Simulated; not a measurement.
# MgTe: what symmetry allows forces and stress to be

```yaml
crystal:
  lattice:
    - [4.51226, 0.00000, 0.00000]
    - [-2.25613, 3.90400, -0.00212]
    - [0.00000, -0.00399, 7.23542]
  atoms:
    - { symbol: Mg, position: [0.32674, 0.65348, 0.99890] }
    - { symbol: Mg, position: [0.65137, 0.30274, 0.49232] }
    - { symbol: Te, position: [0.34420, 0.68840, 0.36949] }
    - { symbol: Te, position: [0.67769, 0.35538, 0.87930] }
```

Method: DFT PBE, scalar-relativistic, plane waves, PAW.

Cutoff 420 eV; k points 6×6×4 on the computed 4-atom cell (Γ-centred); Gaussian smearing, width 0.02 eV; no spin polarisation.

This distorted cell has space group Cm, with 2 operations.

**Question.** Without a calculation: in which directions can each atom feel a force?

**Answer.** A force must be left unchanged by every operation that keeps its atom in place, so it lies in the space that those operations leave fixed. Atoms that the group maps onto each other feel forces of one size.
```
atom site symmetry operations at the site equivalent to atom allowed force (Cartesian)
 Mg1              m                       2                   1  in the plane normal to (1.00, 0.00, 0.00)
 Mg2              m                       2                   2  in the plane normal to (1.00, 0.00, 0.00)
 Te3              m                       2                   3  in the plane normal to (1.00, 0.00, 0.00)
 Te4              m                       2                   4  in the plane normal to (1.00, 0.00, 0.00)
```

That leaves 8 independent force components of 12, tied by 2 conditions that the forces sum to zero, so 6 remain. A relaxation in this cell that keeps the symmetry moves the atoms in these directions alone.

**Question.** And the stress tensor?

**Answer.** It must be invariant under the point group, which leaves 4 independent components: xz, xy vanish.

**Question.** Do the computed values obey this?

**Answer.** Yes. Forces (eV/Å):
```
Mg1  0.000  0.578 -0.239
Mg2  0.000  1.318  0.393
Te3  0.000 -1.292  0.211
Te4  0.000 -0.604 -0.365
```

Stress (GPa, compression positive, xx yy zz yz xz xy): 2.88 4.37 3.80 1.91 0.00 0.00. The program imposes the same operations on density, forces and stress, so this confirms the analysis and is no independent test of the calculation.

Run time: the PBE single point behind this (4 atoms in its input) took 40 s (wall time) on one thread (processor not recorded). Launch command: `dft run input.yaml --threads 1 --pin off --max-ram 1331MiB --backend cpu --events-out ev --progress --plain --runs-dir out`. The program was a development build.
